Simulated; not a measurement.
## Relaxation of LiAu

Method: DFT r2SCAN, scalar-relativistic, plane waves, PAW. (500 eV cutoff, 14×14×14 k-mesh, Gaussian smearing of 0.10 eV, no spin polarisation)

What was changed: biaxial strain in the a-b plane, c and atoms relaxed: -6.0 %.

Spin–orbit coupling is left out, which can shift energies with elements as heavy as these.

Input:

```yaml
crystal:
  lattice:
    - [2.9045871601, 0.0, 0.0]
    - [0.0, 2.9045871601, 0.0]
    - [0.0, 0.0, 3.2012258488]
  atoms:
    - { symbol: Li, position: [0.0, 0.0, 0.0] }
    - { symbol: Au, position: [0.5, 0.5, 0.5] }
basis:
  ecutwfc: 500
kpoints:
  mp_grid: { grid: [14, 14, 14] }
hamiltonian:
  xc: r2scan
scf:
  occupations: { method: gaussian, width: 0.1 }
output:
  forces: true
  stress: true
  eigenvalues: true
relax:
  adjacent_minimum: "off"
  f_tol: 0.008
  max_steps: 40
  cell: { stress_tol: 0.05, fix: [a, b, gamma] }
```

F is the free energy. Steps run on the plane waves of an earlier cell, but the last one, and at times one on the way, on a freshly chosen basis, so a repeated geometry can differ a little in energy. The held parts of the cell keep their stress, so P needn't end at zero.

Steps:

| step | F − F(1) (eV) | largest force component (eV/Å) | V (Å³/atom) | P (GPa) |
| --- | --- | --- | --- | --- |
| 1 | 0.0000 | 0.000 | 13.504 | 7.69 |
| 2 | -0.0398 | 0.000 | 14.162 | 3.63 |
| 3 | -0.0491 | 0.000 | 14.574 | 1.55 |
| 4 | -0.0504 | 0.000 | 14.800 | 0.55 |
| 5 | -0.0516 | 0.000 | 14.800 | 0.57 |
| 6 | -0.0516 | 0.000 | 14.823 | 0.47 |
| 7 | -0.0516 | 0.000 | 14.823 | 0.47 |

Relaxed structure:

```yaml
crystal:
  lattice:
    - [2.90459, 0.00000, 0.00000]
    - [0.00000, 2.90459, 0.00000]
    - [0.00000, 0.00000, 3.51401]
  atoms:
    - { symbol: Li, position: [0.00000, 0.00000, 0.00000] }
    - { symbol: Au, position: [0.50000, 0.50000, 0.50000] }
```

Symmetry: P4/mmm, No. 123, tetragonal system. The conventional cell has a = 2.905 Å, b = 2.905 Å, c = 3.514 Å, α = 90.00°, β = 90.00°, γ = 90.00°. Li (site symmetry 4/mmm) is surrounded by 8 Au at 2.70 Å and 4 Li at 2.90 Å. Au (site symmetry 4/mmm) has 8 Li at 2.70 Å and 4 Au at 2.90 Å as nearest neighbours.

The run converged. The run took roughly 100 core-seconds.